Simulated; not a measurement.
All numbers below come from DFT PBE, scalar-relativistic, plane waves, PAW. Settings: cutoff 420 eV, Γ-centred meshes spaced at most about 0.3 Å⁻¹, and about 0.25 Å⁻¹ or finer for metals (2π included), Gaussian smearing. No spin polarisation in the final relaxations.

Temperature and zero-point effects are left out. Lower structures may exist.

Question: Which of these relaxed structures of TiB is the lowest in energy?
1.

```cif
data_structure
_symmetry_space_group_name_H-M 'P4/mmm'
_symmetry_Int_Tables_number 123
_cell_length_a 3.0023
_cell_length_b 3.0023
_cell_length_c 4.8776
_cell_angle_alpha 90.000
_cell_angle_beta 90.000
_cell_angle_gamma 90.000
_cell_volume 43.97
loop_
_atom_site_label
_atom_site_type_symbol
_atom_site_symmetry_multiplicity
_atom_site_Wyckoff_symbol
_atom_site_fract_x
_atom_site_fract_y
_atom_site_fract_z
_atom_site_occupancy
Ti1 Ti 1 c 0.50000 0.50000 0.00000 1
Ti2 Ti 1 d 0.50000 0.50000 0.50000 1
B1 B 2 g 0.00000 0.00000 0.81633 1
```

2.

```cif
data_structure
_symmetry_space_group_name_H-M 'P6/mmm'
_symmetry_Int_Tables_number 191
_cell_length_a 3.0048
_cell_length_b 3.0048
_cell_length_c 5.8923
_cell_angle_alpha 90.000
_cell_angle_beta 90.000
_cell_angle_gamma 120.000
_cell_volume 46.07
loop_
_atom_site_label
_atom_site_type_symbol
_atom_site_symmetry_multiplicity
_atom_site_Wyckoff_symbol
_atom_site_fract_x
_atom_site_fract_y
_atom_site_fract_z
_atom_site_occupancy
Ti1 Ti 2 e 0.00000 0.00000 0.76270 1
B1 B 2 d 0.33333 0.66667 0.50000 1
```

3.

```cif
data_structure
_symmetry_space_group_name_H-M 'Fm-3m'
_symmetry_Int_Tables_number 225
_cell_length_a 4.5310
_cell_length_b 4.5310
_cell_length_c 4.5310
_cell_angle_alpha 90.000
_cell_angle_beta 90.000
_cell_angle_gamma 90.000
_cell_volume 93.02
loop_
_atom_site_label
_atom_site_type_symbol
_atom_site_symmetry_multiplicity
_atom_site_Wyckoff_symbol
_atom_site_fract_x
_atom_site_fract_y
_atom_site_fract_z
_atom_site_occupancy
Ti1 Ti 4 a 0.00000 0.00000 0.00000 1
B1 B 4 b 0.50000 0.00000 0.00000 1
```

4.

```cif
data_structure
_symmetry_space_group_name_H-M 'Pnma'
_symmetry_Int_Tables_number 62
_cell_length_a 6.1139
_cell_length_b 3.0524
_cell_length_c 4.5678
_cell_angle_alpha 90.000
_cell_angle_beta 90.000
_cell_angle_gamma 90.000
_cell_volume 85.25
loop_
_atom_site_label
_atom_site_type_symbol
_atom_site_symmetry_multiplicity
_atom_site_Wyckoff_symbol
_atom_site_fract_x
_atom_site_fract_y
_atom_site_fract_z
_atom_site_occupancy
Ti1 Ti 4 c 0.17751 0.25000 0.12234 1
B1 B 4 c 0.02987 0.25000 0.59881 1
```

Answer: 4. It has the FeB type, space group Pnma (No. 62); the next, 2, with space group P6/mmm (No. 191), lies 154 meV/atom higher. Counting B atoms around Ti (those within 1.25 times the shortest such distance or 1.15 times the sum of covalent radii, 1.27 where that leaves under three), the lowest has Ti 7 and the next has Ti 6. The lowest holds B–B chains (shortest 1.81 Å); the next holds B–B nets (shortest 1.73 Å).

The Pnma cell at 10.7 Å³/atom was relaxed from a cell as deposited in COD. Cells relaxed within their symmetry can be saddle points. Some candidate types were left out of the draw beforehand, so a known form may be missing.

Timing: 4 of the runs behind this (PBE cell relaxation; inputs of 2 to 8 atoms) took 75 s to 8.1 min of wall time each, on one thread of Intel Xeon at 2.5 GHz (Skylake/Cascade Lake). Launch command: `dft run input.yaml --threads 1 --pin off --max-ram 2560MiB --backend cpu --events-out ev --progress --plain --runs-dir out`. The hosts were shared with other jobs. The program was a development build.
